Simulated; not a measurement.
**CrBr2: the effect of Hubbard term**

The system is CrBr2.

```
Br Cr
1.0
     3.74467   -1.83106    0.00000
     3.74467    1.83106    0.00000
    -0.72685    0.00000    6.46595
Br Cr
2 1
Direct
  0.35423 0.35423 0.76677
  0.64577 0.64577 0.23323
  0.00000 0.00000 0.00000
```

The cell is a database's computed one.

Alike in all runs:

```yaml
Program: an electronic-structure code
Task: projected density of states
Functional: PBEsol
Potentials_or_basis: built-in PAW
Cutoff: "420 eV (not typed: the program's choice for these potentials)"
k_mesh: 8 × 8 × 4
Occupations: fermi-dirac, width 0.05 eV
Spin: collinear spin, ferromagnetic start
Starting_moments: "[0.0, 0.0, 3.0] μB"
Hubbard_projectors: ortho-atomic (the default)
Double_counting: fll (the default)
```

Task: One run gave: gap on the mesh 0.40 eV; pressure -2.4 GPa; largest force 0.40 eV/Å. Which Hubbard term did it use?
A. Cr d U = 4 eV
B. Cr d U = 1 eV
C. Cr d U = 5 eV
D. none
E. Cr d U = 3 eV

Result: D.

```tsv
Hubbard term	gap on the mesh (eV)	pressure (GPa)	largest force (eV/Å)
none	0.40	-2.4	0.40
Cr d U = 1 eV	0.81	-1.9	0.31
Cr d U = 2 eV	1.16	-1.5	0.22
Cr d U = 3 eV	1.44	-1.0	0.15
Cr d U = 4 eV	1.68	-0.6	0.09
Cr d U = 5 eV	1.89	-0.2	0.09
Cr d U = 6 eV	2.07	0.2	0.15
Cr d U = 8 eV	2.42	1.0	0.29
```

Caveats: this functional lacks dispersion, which binds the layers, so the pressure and a relaxed spacing across them are unreliable; the PAW data sets come from PBE, with cores solved anew for the run's functional, which leaves a small shift of forces and pressure; the density of states is complete only up to the lowest level of the last band computed; the magnetic or orbital state may not be the lowest (some runs).

A k mesh can miss the band edges.

A gap of «none» marks a metal or a gap under the smearing width.

Cost: 8 timed runs behind this (inputs of 3 atoms) took 15 to 50 s of wall time each (median 22 s), on 2 threads of Intel Xeon Platinum 8488C (Sapphire Rapids). Launch command: `dft run input.yaml --threads 2 --pin off --max-ram 5632MiB --backend cpu --events-out ev --progress --plain --runs-dir out`. The hosts were shared, so the times are rough. The program was a development build.
